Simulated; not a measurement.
Runs of the program on V. It takes space group Im-3m (No. 229, cubic). The conventional cell has a = 3.029 Å, b = 3.029 Å, c = 3.029 Å, α = 90.00°, β = 90.00°, γ = 90.00°. Around V (site symmetry m-3m) lie 8 V at 2.62 Å.

| level | cell | pressure (GPa) | moment (μB) | relaxed volume (Å³/atom) |
| --- | --- | --- | --- | --- |
| PBEsol | relaxed to 30 GPa | 30.0 | 0.00 | - |
| PBEsol | relaxed | 0.0 | 0.00 | 12.94 |
| PBEsol | relaxed to 20 GPa | 20.0 | 0.00 | - |
| PBEsol | relaxed to 10 GPa | 10.0 | 0.00 | - |
| PBEsol | relaxed to 5 GPa | 5.0 | 0.00 | - |
| LDA | relaxed | 0.0 | 0.00 | (a) |

Alike in all rows: task relaxation of cell and atoms; potentials or basis all-electron LAPW, scalar-relativistic; spin collinear, ferromagnetic start; k mesh 12 × 12 × 12; smearing fermi-dirac 0.05 eV; basis error allowed 0.001 eV/atom.

Problem. Estimate the missing entries.

Solution. (a) 12.49.

Caveats: the starting moments weren't kept; the volume moved by over 15 % (some runs); the volume moved by -10 % from the deposited cell, more than functionals usually miss (some runs).

Runs at the PBE level aren't shown here.

Wall times: PBEsol cell relaxation (5 runs), 5.9 to 7.5 s each on 2 threads of AMD EPYC 9R45 (Zen 5); LDA cell relaxation, 16 s on 2 threads of Arm Neoverse V2. This isn't a like-for-like benchmark. The hosts were shared, and the program was a development build.
